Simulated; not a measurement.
# Donors, acceptors and traps in ZnO (P6_3mc)

Plane-wave DFT, PBE, scalar-relativistic PAW potentials, cutoff 420 eV, no spin-orbit coupling; collinear spin where a cell may carry moments. Host ZnO (P6_3mc), Kohn–Sham gap 0.74 eV. Supercells of the given numbers of host atoms, atoms relaxed at the host's cell, one site and start each; cells this small leave errors of tenths of an eV. Charged cells carry image-charge and alignment terms; levels count from the valence band top.

```tsv
defect	host atoms	levels between neighbouring charges (eV)
Cu on a Zn site (b)	48	(+1/0) 0.11, (0/-1) over the conduction bottom
F on an O site (b)	48	(+1/0) over the conduction bottom, (0/-1) over the conduction bottom
O vacancy (site b)	48	(+2/+1) over the conduction bottom, (+1/0) 0.49
Zn interstitial, started among 3 O, 3 Zn	48	(+2/+1) over the conduction bottom, (+1/0) over the conduction bottom
```

Q: Which charge does each defect take with the Fermi level 0.1 eV inside either band edge, and what does it do to the carriers?

A: A charge q is lowest where E(q) + qE_F is least, so a level marks the Fermi energy at which two charges cost the same; where a level to a lower charge lies under the one before it, the charge between is skipped.
- Cu on a Zn site (b): +1 near the valence top, 0 near the conduction bottom; deep donor.
- F on an O site (b): +1 near the valence top, +1 near the conduction bottom; donor with its level within 0.2 eV of the conduction band or above it (partly filled band).
- O vacancy (site b): +2 near the valence top, +2 near the conduction bottom; donor with its level within 0.2 eV of the conduction band or above it.
- Zn interstitial, started among 3 O, 3 Zn: +2 near the valence top, +2 near the conduction bottom; donor with its level within 0.2 eV of the conduction band or above it.

Where marked, a charge state leaves a partly filled band, of the host or of a defect level that is degenerate or spread by the small cell, so the level is doubtful. Only the charges computed compete, so others of either sign may be missing and a defect may be amphoteric. Interstitials started at symmetric sites, while split, bond-centred or paired forms often lie far lower and have other levels. A level outside the gap means that the carrier costs less in a host band than on the defect. Shallow levels can't be resolved in cells this small, and a functional that widens the gap moves the band edges away from deep levels, so a level near an edge here may be deep in the real crystal.

Cost: about 150 core-minutes for the runs cited, on Arm Neoverse V2, Arm Neoverse V1 (shared hosts).